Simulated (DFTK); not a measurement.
## NaCl under changes of volume

One of the cells (21.813 Å³/atom); the others are scaled copies at fixed shape and fractional positions:

```xyz
2
Lattice="0.0000 2.7941 2.7941 2.7941 0.0000 2.7941 2.7941 2.7941 0.0000" Properties=species:S:1:pos:R:3 pbc="T T T"
Cl    2.7941    2.7941    2.7941
Na    0.0000    0.0000    0.0000
```

The cell is a database's computed one.

```yaml
Program: DFTK 0.8.2
Functional: PBE
Potentials_or_basis: dojo.nc.sr.pbe.v0_4_1.standard.upf (PBE)
Cutoff: 1197 eV
k_mesh: 8 × 8 × 8
Occupations: fermi-dirac, width 0.05 eV
Spin: no spin polarisation
```

```csv
volume (Å³/atom),energy over the lowest point (meV/atom),pressure (GPa),gap on the mesh (eV)
20.504,?,?,?
20.940,18.26,2.9,5.39
21.376,11.27,2.2,5.30
21.813,6.11,1.6,5.22
22.249,2.62,1.0,5.14
22.685,0.63,0.5,5.06
23.121,0.00,0.0,4.99
```

Problem. What does the run at 20.504 Å³/atom give?

Solution. Energy over the lowest point 27.36 meV/atom; pressure 3.7 GPa; gap on the mesh 5.48 eV.

Worked out: A Birch-Murnaghan fit of order 3 (a polynomial in V^(-2/3)) to the other rows has its minimum at 23.12 Å³/atom with B0 = V·E''(V) = 24 GPa and B' = 4.3. It gives 27.28 meV/atom at 20.504 Å³/atom, against the run's 27.36, and -dE/dV = 3.7 GPa, against 3.7. A straight line through the other rows of the gap, of slope -4.04 eV per unit of ln V (its deformation potential), extrapolates to 5.47 eV, against the run's 5.48.

Energies are extrapolated to zero smearing.

Caveats: the minimum lies near or beyond the end of the volumes run.

Cost: 7 timed runs behind this (PBE single point; inputs of 2 atoms) took 45 to 53 s of wall time each (median 47 s), on one thread of Intel Xeon Platinum 8488C (Sapphire Rapids). Launch command: `julia --threads=1 run.jl`. The hosts were shared, so the times are rough.
